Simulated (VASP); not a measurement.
Crystal: K.

```
K
1.0
     0.00000   -3.39187   -3.39187
    -3.39187    0.00000   -3.39187
     3.39187    3.39187   -6.78375
K
2
Direct
  0.51436 0.46973 0.48548
  0.98564 0.03027 0.01452
```

This isn't the form of K at room conditions, which is bcc.

The cell isn't the ideal one: a zone-boundary wave of random shape, sigma 0.15 Å.

```yaml
Program: VASP 6.6.1
Task: relaxation of cell and atoms
Functional: PBEsol
Potentials_or_basis: VASP PAW PBE potentials, release 64 (K_sv)
Cutoff: 600 eV
k_mesh: 7 × 7 × 4
Occupations: methfessel-paxton, width 0.1 eV
Spin: no spin polarisation
```

At the start: pressure -0.3 GPa; volume 78.05 Å³/atom.

Question: How do energy, volume and symmetry change on relaxing?

Answer: Over 18 steps the energy falls by 15.2 meV/atom and the volume is 70.87 Å³/atom (-9.2 %); space group P-1 (No. 2, to 0.05 Å).

Step by step:
```tsv
step	energy change (eV)	largest force (eV/Å)	pressure (GPa)	volume (Å³)
1	0.0000	0.0806	-0.28	156.09
2	-0.0059	0.0798	-0.22	153.07
3	-0.0163	0.0811	-0.03	144.21
4	-0.0172	0.0813	0.05	140.76
5	-0.0188	0.0735	0.05	140.80
6	-0.0227	0.0528	0.04	140.91
7	-0.0263	0.0168	0.02	141.06
8	-0.0279	0.0143	-0.01	142.11
9	-0.0280	0.0149	-0.02	142.53
10	-0.0288	0.0157	0.00	141.77
11	-0.0291	0.0168	0.02	141.10
12	-0.0298	0.0161	0.00	141.52
13	-0.0298	0.0158	-0.01	141.78
14	-0.0299	0.0161	0.00	141.70
15	-0.0301	0.0131	0.00	141.74
16	-0.0302	0.0095	0.00	141.80
17	-0.0302	0.0120	0.00	141.77
18	-0.0304	0.0084	0.00	141.74
```

Final structure:
```xyz
2
Lattice="-0.0253 -3.3883 -3.0364 -3.3976 -0.0160 -3.0440 3.4613 3.4844 -6.1264" Properties=species:S:1:pos:R:3 pbc="T T T"
K     0.0758    0.0421   -6.0576
K     3.3794    0.0940   -9.2087
```

Caveat: the PAW data sets were made with another functional, which shifts forces and pressure a little.

Timing: the PBEsol cell relaxation behind this (2 atoms in its input) took 21 min of wall time on one MPI rank of Intel Xeon 6975P-C (Granite Rapids). Command: `mpirun -np 1 vasp_std > vasp.out`. The host was shared with other jobs, which can slow a run.
